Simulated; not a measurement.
# Be: LDA, GGA and meta-GGA on one cell

Aim: hold the geometry of Be and change the functional (LDA, PBEsol, r²SCAN), with LAPW and PAW, to see how pressure and electronic structure move.

Method: DFT, scalar-relativistic, functionals as named in each step.

## (1) The structure to begin with

Symmetry: Im-3m, No. 229, cubic system. Conventional cell: a = 2.506 Å, b = 2.506 Å, c = 2.506 Å, α = 90.00°, β = 90.00°, γ = 90.00°. Be (site symmetry m-3m) has 8 Be at 2.17 Å as nearest neighbours.

Structure file:

```cif
data_structure
_symmetry_space_group_name_H-M 'P 1'
_symmetry_Int_Tables_number 1
_cell_length_a 2.1705
_cell_length_b 2.1705
_cell_length_c 2.1705
_cell_angle_alpha 109.471
_cell_angle_beta 109.471
_cell_angle_gamma 109.471
_cell_volume 7.87
loop_
_atom_site_label
_atom_site_type_symbol
_atom_site_fract_x
_atom_site_fract_y
_atom_site_fract_z
_atom_site_occupancy
Be1 Be 0.00000 0.00000 0.00000 1
```

## (2) LDA, LAPW

input.yaml reads:

```yaml
crystal:
  lattice:
    - [-1.2531209513, 1.2531209513, 1.2531209513]
    - [1.2531209513, -1.2531209513, 1.2531209513]
    - [1.2531209513, 1.2531209513, -1.2531209513]
  atoms:
    - { symbol: Be, position: [0.0, 0.0, 0.0] }
kpoints:
  mp_grid: { grid: [23, 23, 23] }
  band_path:
    path:
      - [0.0, 0.0, 0.0]
      - [0.5, -0.5, 0.5]
      - [0.0, 0.0, 0.5]
      - [0.0, 0.0, 0.0]
      - [0.25, 0.25, 0.25]
      - [0.5, -0.5, 0.5]
      - [0.25, 0.25, 0.25]
      - [0.0, 0.0, 0.5]
    npoints: 5
scf:
  occupations: { method: fermi_dirac, width: 0.03 }
hamiltonian:
  xc: lda
  pseudopotentials: { kind: all_electron, lapw: { basis_error: 0.00025 } }
output:
  forces: true
  stress: true
  eigenvalues: true
```

Log, cut to the lines that bear on the results:

```text
LAPW: plane waves up to 7.181 Å⁻¹, error target 2.5e-4 eV per atom; small_component_spin mean_spin; Be in spheres of 1.085 Å, 4 of its electrons in bands, Dirac shells []
[...]
Pseudopotentials: kind: all_electron
Pseudopotential: Be, LAPW, valence charge 4, Koelling and Harmon's equation, gaussian nucleus
Functional definition: SPW92
[...]
Crystal: 1 atoms, lattice volume = 7.871 Å³
Basis set: ecut = 196.45114139660987 eV, 55 PW (Γ), exchange–correlation at level 2
Bands: 6, of which v1, the nominal top of the filled ones, is band 2 counted from 1 (1 counted from 0)
Symmetry: 48 space group operations
Space group: Im-3m (ITA 229), of the structure as read, at distance tolerance 2.0e-5 Å
k-points: 364 of 12167
[...]
SCF iter   1: F=—  HF=-397.314436 eV  |F-HF|=—  |Δ(HF+E_count)|=         —  Δρ=2.98e-3  dr2=3.16e-4  ethr=7.84e-6  ⟨swp⟩=4.0  Hψ=20799  notcnv=0
[...]
SCF iter   4: F=-397.307950 eV  HF=-397.307950 eV  |F-HF|=4.75e-9  |Δ(HF+E_count)|=   2.23e-6  Δρ=9.47e-6  dr2=3.19e-9  ethr=1.24e-8  ⟨swp⟩=2.0  Hψ=6097  notcnv=0
[...]
NSCF: frozen V_eff on 36 k-points
SCF converged after 4 iterations
Free energy (F): -397.307950 eV
[...]
E sigma→0 (E₀):  -397.307667 eV
Entropy (-TS):   -0.000567 eV (-0.567 meV/atom)
Fermi energy:    9.367528 eV
[...]
--- Forces (eV/Å), atoms counted from 1 ---
  atom   1  Be     0.00000000    -0.00000000     0.00000000
[...]
--- Stress (GPa, compression-positive) ---
       -6.649452      -0.000000       0.000000
       -0.000000      -6.649452       0.000000
        0.000000       0.000000      -6.649452
  P = ⅓ Tr σ = -6.6495 GPa (-66.495 kbar)
--- Band table (eV; the first three rows and the last of 364) ---
  k-point 0: bands = ["-90.0987", "-2.7512", "28.3005", "28.3005", "28.3005", "40.0772"]
[...]
```

It took 5.9 s on 1 thread, shared host.

In short: pressure -6.65 GPa; no gap.

## (3) LDA, PAW

input.yaml: that of step 2 with these lines changed.

```diff
@@ -24,3 +24,3 @@
   xc: lda
-  pseudopotentials: { kind: all_electron, lapw: { basis_error: 0.00025 } }
+  pseudopotentials: { kind: paw }
 output:
@@ -29 +29,2 @@
   eigenvalues: true
+  efg: { contact_densities: true }
```

Log, cut to the lines that bear on the results:

```text
[...]
Pseudopotentials: kind: paw
Pseudopotential: Be, paw, valence charge 2, recommended cutoff 420 eV (normal)
[... 1 set-up line as earlier in the session ...]
[...]
Crystal: 1 atoms, lattice volume = 7.871 Å³
Basis set: ecut = 420 eV, 141 PW (Γ)
Bands: 5, of which v1, the nominal top of the filled ones, is band 1 counted from 1 (0 counted from 0)
[... 2 set-up lines as earlier in the session ...]
k-points: 364 of 12167
[...]
SCF iter   1: F=—  HF=-88.128751 eV  |F-HF|=—  |Δ(HF+E_count)|=         —  Δρ=2.16e-3  dr2=2.37e-4  ethr=1.77e-3  ⟨swp⟩=4.4  Hψ=17373  notcnv=0
[...]
SCF iter   6: F=-88.128626 eV  HF=-88.128626 eV  |F-HF|=5.68e-14  |Δ(HF+E_count)|=  3.84e-13  Δρ=7.18e-9  dr2=2.69e-15  ethr=1.00e-12  ⟨swp⟩=1.0  Hψ=4480  notcnv=0
[...]
NSCF: frozen V_eff on 36 k-points
SCF converged after 6 iterations
Free energy (F): -88.128626 eV
[...]
E sigma→0 (E₀):  -88.128342 eV
Entropy (-TS):   -0.000568 eV (-0.568 meV/atom)
Fermi energy:    8.866351 eV
[...]
--- Forces (eV/Å), atoms counted from 1 ---
  atom   1  Be     0.00000000     0.00000000     0.00000000
[...]
--- Stress (GPa, compression-positive) ---
       -6.560769       0.000000      -0.000000
        0.000000      -6.560769      -0.000000
        0.000000      -0.000000      -6.560769
  P = ⅓ Tr σ = -6.5608 GPa (-65.608 kbar)
--- PAW observables at the nuclei: V_zz in 10²¹ V/m², potentials from the cell's mean, atoms counted from 1 ---
  atom   1  Be V_zz =    -0.000000   η = 0.0000   by run symmetry: forbidden
            electrostatic potential = -242.596020 V   contact ρ = 232.029647 e/Å³
--- Band table (eV; the first three rows and the last of 364) ---
  k-point 0: bands = ["-3.2549", "27.8028", "27.8028", "27.8028", "39.5335"]
[...]
```

Wall time 2 s (1 thread, shared host).

This run gives: pressure -6.56 GPa; no gap.

## (4) PBEsol, LAPW

input.yaml: that of step 3 with these lines changed.

```diff
@@ -23,4 +23,4 @@
 hamiltonian:
-  xc: lda
-  pseudopotentials: { kind: paw }
+  xc: pbesol
+  pseudopotentials: { kind: all_electron, lapw: { basis_error: 0.00025 } }
 output:
@@ -29,2 +29 @@
   eigenvalues: true
-  efg: { contact_densities: true }
```

Log, cut to the lines that bear on the results:

```text
LAPW: plane waves up to 7.173 Å⁻¹, error target 2.5e-4 eV per atom; small_component_spin mean_spin; Be in spheres of 1.085 Å, 4 of its electrons in bands, Dirac shells []
[...]
[... 2 set-up lines as earlier in the session ...]
Functional definition: PBEsol
[...]
Crystal: 1 atoms, lattice volume = 7.871 Å³
Basis set: ecut = 196.04777237638436 eV, 55 PW (Γ), exchange–correlation at level 2
Bands: 6, of which v1, the nominal top of the filled ones, is band 2 counted from 1 (1 counted from 0)
[... 2 set-up lines as earlier in the session ...]
k-points: 364 of 12167
[...]
SCF iter   1: F=—  HF=-399.409467 eV  |F-HF|=—  |Δ(HF+E_count)|=         —  Δρ=3.33e-3  dr2=3.95e-4  ethr=9.82e-6  ⟨swp⟩=4.0  Hψ=20650  notcnv=0
[...]
SCF iter   4: F=-399.404007 eV  HF=-399.404007 eV  |F-HF|=6.69e-9  |Δ(HF+E_count)|=   3.07e-6  Δρ=7.42e-6  dr2=1.98e-9  ethr=1.18e-8  ⟨swp⟩=2.0  Hψ=6089  notcnv=0
[...]
NSCF: frozen V_eff on 36 k-points
SCF converged after 4 iterations
Free energy (F): -399.404007 eV
[...]
E sigma→0 (E₀):  -399.403724 eV
Entropy (-TS):   -0.000566 eV (-0.566 meV/atom)
Fermi energy:    9.537517 eV
[...]
--- Forces (eV/Å), atoms counted from 1 ---
  atom   1  Be     0.00000000    -0.00000000     0.00000000
[...]
--- Stress (GPa, compression-positive) ---
       -2.067818       0.000000       0.000000
        0.000000      -2.067818       0.000000
        0.000000       0.000000      -2.067818
  P = ⅓ Tr σ = -2.0678 GPa (-20.678 kbar)
--- Band table (eV; the first three rows and the last of 364) ---
  k-point 0: bands = ["-90.6211", "-2.7161", "28.8453", "28.8453", "28.8453", "40.1785"]
[...]
```

It took 5.7 s on 1 thread, shared host.

In short: pressure -2.07 GPa; no gap.

## (5) PBEsol, PAW

input.yaml: that of step 4 with these lines changed.

```diff
@@ -24,3 +24,3 @@
   xc: pbesol
-  pseudopotentials: { kind: all_electron, lapw: { basis_error: 0.00025 } }
+  pseudopotentials: { kind: paw }
 output:
@@ -29 +29,2 @@
   eigenvalues: true
+  efg: { contact_densities: true }
```

Log, cut to the lines that bear on the results:

```text
[...]
[... 3 set-up lines as earlier in the session ...]
[...]
Crystal: 1 atoms, lattice volume = 7.871 Å³
Basis set: ecut = 420 eV, 141 PW (Γ), exchange–correlation on 30×30×30 points (8 copies of the dense FFT grid, shifted against one another)
Bands: 5, of which v1, the nominal top of the filled ones, is band 1 counted from 1 (0 counted from 0)
[... 2 set-up lines as earlier in the session ...]
k-points: 364 of 12167
[...]
SCF iter   1: F=—  HF=-90.250309 eV  |F-HF|=—  |Δ(HF+E_count)|=         —  Δρ=6.53e-4  dr2=1.84e-5  ethr=1.77e-3  ⟨swp⟩=4.4  Hψ=17202  notcnv=0
[...]
SCF iter   6: F=-90.250285 eV  HF=-90.250285 eV  |F-HF|=7.11e-14  |Δ(HF+E_count)|=  2.27e-13  Δρ=2.40e-9  dr2=1.32e-16  ethr=1.00e-12  ⟨swp⟩=1.0  Hψ=4480  notcnv=0
[...]
NSCF: frozen V_eff on 36 k-points
SCF converged after 6 iterations
Free energy (F): -90.250285 eV
[...]
E sigma→0 (E₀):  -90.250002 eV
Entropy (-TS):   -0.000567 eV (-0.567 meV/atom)
Fermi energy:    9.041962 eV
[...]
--- Forces (eV/Å), atoms counted from 1 ---
  atom   1  Be     0.00000000     0.00000000     0.00000000
[...]
--- Stress (GPa, compression-positive) ---
       -1.973679       0.000000      -0.000000
       -0.000000      -1.973679       0.000000
       -0.000000       0.000000      -1.973679
  P = ⅓ Tr σ = -1.9737 GPa (-19.737 kbar)
--- PAW observables at the nuclei: V_zz in 10²¹ V/m², potentials from the cell's mean, atoms counted from 1 ---
  atom   1  Be V_zz =    -0.000000   η = 0.0000   by run symmetry: forbidden
            electrostatic potential = -242.489963 V   contact ρ = 235.497117 e/Å³
--- Band table (eV; the first three rows and the last of 364) ---
  k-point 0: bands = ["-3.2119", "28.3507", "28.3507", "28.3507", "39.6316"]
[...]
```

It took 2.3 s on 1 thread, shared host.

Result: pressure -1.97 GPa; no gap.

## (6) r²SCAN, LAPW

input.yaml: that of step 5 with these lines changed.

```diff
@@ -23,4 +23,4 @@
 hamiltonian:
-  xc: pbesol
-  pseudopotentials: { kind: paw }
+  xc: r2scan
+  pseudopotentials: { kind: all_electron, lapw: { basis_error: 0.00025 } }
 output:
@@ -29,2 +29 @@
   eigenvalues: true
-  efg: { contact_densities: true }
```

Log, cut to the lines that bear on the results:

```text
LAPW: plane waves up to 7.168 Å⁻¹, error target 2.5e-4 eV per atom; small_component_spin mean_spin; Be in spheres of 1.085 Å, 4 of its electrons in bands, Dirac shells []
[...]
[... 2 set-up lines as earlier in the session ...]
Functional definition: r2SCAN
[...]
Crystal: 1 atoms, lattice volume = 7.871 Å³
Basis set: ecut = 195.7632675528794 eV, 55 PW (Γ), exchange–correlation at level 3
Bands: 6, of which v1, the nominal top of the filled ones, is band 2 counted from 1 (1 counted from 0)
[... 2 set-up lines as earlier in the session ...]
k-points: 364 of 12167
[...]
SCF iter   1: F=—  HF=-402.400547 eV  |F-HF|=—  |Δ(HF+E_count)|=         —  Δρ=5.38e-3  dr2=1.05e-3  dr2_τ=9.10e-4  ethr=2.59e-5  ⟨swp⟩=3.7  Hψ=19882  notcnv=0
[...]
SCF iter   5: F=-402.398631 eV  HF=-402.398631 eV  |F-HF|=1.30e-8  |Δ(HF+E_count)|=   8.57e-7  Δρ=6.44e-7  dr2=1.31e-11  dr2_τ=1.58e-11  ethr=5.82e-10  ⟨swp⟩=2.3  Hψ=6165  notcnv=0
[...]
NSCF: frozen V_eff on 36 k-points
SCF converged after 5 iterations
Free energy (F): -402.398631 eV
[...]
E sigma→0 (E₀):  -402.398363 eV
Entropy (-TS):   -0.000537 eV (-0.537 meV/atom)
Fermi energy:    9.713200 eV
[...]
--- Forces (eV/Å), atoms counted from 1 ---
  atom   1  Be     0.00000000     0.00000000    -0.00000000
[...]
--- Stress (GPa, compression-positive) ---
       -0.844853       0.000000       0.000000
        0.000000      -0.844853      -0.000000
        0.000000      -0.000000      -0.844853
  P = ⅓ Tr σ = -0.8449 GPa (-8.449 kbar)
--- Band table (eV; the first three rows and the last of 364) ---
  k-point 0: bands = ["-93.8740", "-3.4986", "30.7252", "30.7252", "30.7252", "41.8564"]
[...]
```

Wall time 6.4 s (1 thread, shared host).

Result: pressure -0.84 GPa; no gap.

## (7) r²SCAN, PAW

input.yaml: that of step 6 with these lines changed.

```diff
@@ -24,3 +24,3 @@
   xc: r2scan
-  pseudopotentials: { kind: all_electron, lapw: { basis_error: 0.00025 } }
+  pseudopotentials: { kind: paw }
 output:
@@ -29 +29,2 @@
   eigenvalues: true
+  efg: { contact_densities: true }
```

Log, cut to the lines that bear on the results:

```text
[...]
[... 1 set-up line as earlier in the session ...]
Pseudopotential: Be, paw, valence charge 2, recommended cutoff 500 eV (meta_gga)
[... 1 set-up line as earlier in the session ...]
[...]
Crystal: 1 atoms, lattice volume = 7.871 Å³
Basis set: ecut = 500 eV, 201 PW (Γ), exchange–correlation on 64×64×64 points (64 copies of the dense FFT grid, shifted against one another)
Bands: 5, of which v1, the nominal top of the filled ones, is band 1 counted from 1 (0 counted from 0)
[... 2 set-up lines as earlier in the session ...]
k-points: 364 of 12167
[...]
SCF iter   1: F=—  HF=-93.231128 eV  |F-HF|=—  |Δ(HF+E_count)|=         —  Δρ=3.71e-3  dr2=7.57e-4  dr2_τ=2.97e-2  ethr=1.77e-3  ⟨swp⟩=4.8  Hψ=18373  notcnv=0
[...]
SCF iter   6: F=-93.236495 eV  HF=-93.236495 eV  |F-HF|=5.44e-11  |Δ(HF+E_count)|=   4.16e-9  Δρ=7.46e-6  dr2=2.79e-9  dr2_τ=2.74e-11  ethr=5.00e-9  ⟨swp⟩=4.0  Hψ=8535  notcnv=0
[...]
NSCF: frozen V_eff on 36 k-points
SCF converged after 6 iterations
Free energy (F): -93.236495 eV
[...]
E sigma→0 (E₀):  -93.236227 eV
Entropy (-TS):   -0.000537 eV (-0.537 meV/atom)
Fermi energy:    9.223108 eV
[...]
--- Forces (eV/Å), atoms counted from 1 ---
  atom   1  Be     0.00000000     0.00000000     0.00000000
[...]
--- Stress (GPa, compression-positive) ---
       -0.883949      -0.000000      -0.000000
        0.000000      -0.883949       0.000000
        0.000000      -0.000000      -0.883949
  P = ⅓ Tr σ = -0.8839 GPa (-8.839 kbar)
--- PAW observables at the nuclei: V_zz in 10²¹ V/m², potentials from the cell's mean, atoms counted from 1 ---
  atom   1  Be V_zz =    -0.000000   η = 0.0000   by run symmetry: forbidden
            electrostatic potential = -242.272168 V   contact ρ = 237.546053 e/Å³
--- Band table (eV; the first three rows and the last of 364) ---
  k-point 0: bands = ["-3.9870", "30.2472", "30.2472", "30.2472", "41.2796"]
[...]
```

It took 3.6 s on 1 thread, shared host.

Read from it: pressure -0.88 GPa; no gap.

## (8) Comparison

| run | pressure (GPa) | SCF cycles, all passes | time |
| --- | --- | --- | --- |
| LDA, LAPW | -6.65 | 4 | 5.9 s |
| LDA, PAW | -6.56 | 6 | 2 s |
| PBEsol, LAPW | -2.07 | 4 | 5.7 s |
| PBEsol, PAW | -1.97 | 6 | 2.3 s |
| r²SCAN, LAPW | -0.84 | 5 | 6.4 s |
| r²SCAN, PAW | -0.88 | 6 | 3.6 s |

## (9) Summary of results

| quantity | value |
| --- | --- |
| pressure, LDA (LAPW) | -6.65 GPa |
| pressure, PBEsol (LAPW) | -2.07 GPa |
| pressure, r²SCAN (LAPW) | -0.84 GPa |

In words: LAPW pressures run LDA (-6.6 GPa) < PBEsol (-2.1 GPa) < r²SCAN (-0.8 GPa); a lower pressure means a smaller equilibrium volume. Over the pairs set side by side here (LDA, PBEsol, r²SCAN), PAW stays within 0.09 GPa of LAPW.
